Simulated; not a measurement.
HfSiSe: strain energy, fitted

HfSiSe, P4/nmm, a = 3.573 Å, c = 8.274 Å. The structure is a COD entry; whether it is the stable form wasn't checked. The program: PBEsol, PAW, 420 eV, Γ-centred 10×10×4 mesh on 6 atoms, Gaussian smearing 0.10 eV; no spin polarisation. Series: uniaxial strain along a, with b, c and atoms relaxed; x is the strain in per cent. y is the free energy over the unstrained cell, V0 = 17.602 Å³/atom.

```
x (%) y (meV/atom)
 -6.0             ?
 -4.0         17.66
 -2.0          4.22
  0.0          0.00
  2.0          3.84
  4.0         14.78
  6.0         32.53
```

Problem. Fit y = c2 x² + c3 x³ to the other rows, turn c2 into a modulus, and predict the missing energy.

Solution. Least squares on the rows shown. y = 1.0201 x² − 0.019884 x³. In eV per unit strain² c2 is 10.20; this is Young's modulus along the axis (E = ½ Y V0 ε²): 2 × 10.20 × 160.2 / (17.602) = 186 GPa. At x = -6.0 the fit asked for gives 41.02 meV/atom. The run gave 40.50 meV/atom, so the fit is 0.52 meV/atom too high, 1.3 % of the span of the series, against an rms of 0.14 meV/atom on the fitted rows. The row lies outside the fitted range. With a term in x⁴ added, a fit to the same known rows predicts 42.21 meV/atom, further off still.

Spin–orbit coupling is left out, which can shift energies with elements as heavy as these.

Wall time of the runs with 6 atoms in the input, where recorded: PBEsol single point, 23 s on one thread of Arm Neoverse V2; PBEsol cell relaxation (6 runs), 4.6 to 7.1 min each on one thread of Arm Neoverse V1. Each time covers all that its run computed. The hosts were shared, and the program was a development build.
